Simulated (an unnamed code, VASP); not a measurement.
## Two plane-wave programs on CdSe

```
Cd Se
1.0
     0.00000    3.09841    3.09841
     3.09841    0.00000    3.09841
     3.09841    3.09841    0.00000
Cd Se
1 1
Cartesian
  0.0000 0.0000 0.0000
  4.6476 4.6476 4.6476
```

Measurements of this composition are mostly on another form, of space group No. 186.

Alike in both runs: task single point; functional PBE; k mesh 10 × 10 × 10; occupations gaussian, width 0.02 eV; non-collinear spin, spin-orbit coupling.

|  | VASP | unnamed code |
| --- | --- | --- |
| version | VASP 6.6.1 | unnamed code |
| potentials or method | VASP PAW PBE potentials, release 64 (Cd, Se) | plane waves, PAW |
| plane-wave cutoff (eV) | 520 | 420 |
| valence electrons in the cell | 18 | 36 |

|  | VASP | unnamed code | unnamed code less VASP |
| --- | --- | --- | --- |
| gap on the k mesh at the Fermi level (eV) | 0.37 | 0.38 | +0.002 |
| least direct gap on the mesh (eV) | 0.37 | 0.38 | +0.002 |
| net moment per atom (μB) | 0.00 | 0.00 | 0.000 |

The two sets of potentials don't hold the same shells in valence.

Cost of the runs:

- unnamed code: 33 s of wall time on 1 thread of an Arm Neoverse V2, started by `dft run input.yaml --threads 1 --pin off --max-ram 2560MiB --backend cpu --events-out ev --progress --plain --runs-dir out`.

Each run was timed once on a shared host, so it is rough. A time includes anything else that the run computed. The unnamed code was a development build. These times show the scale of the cost.
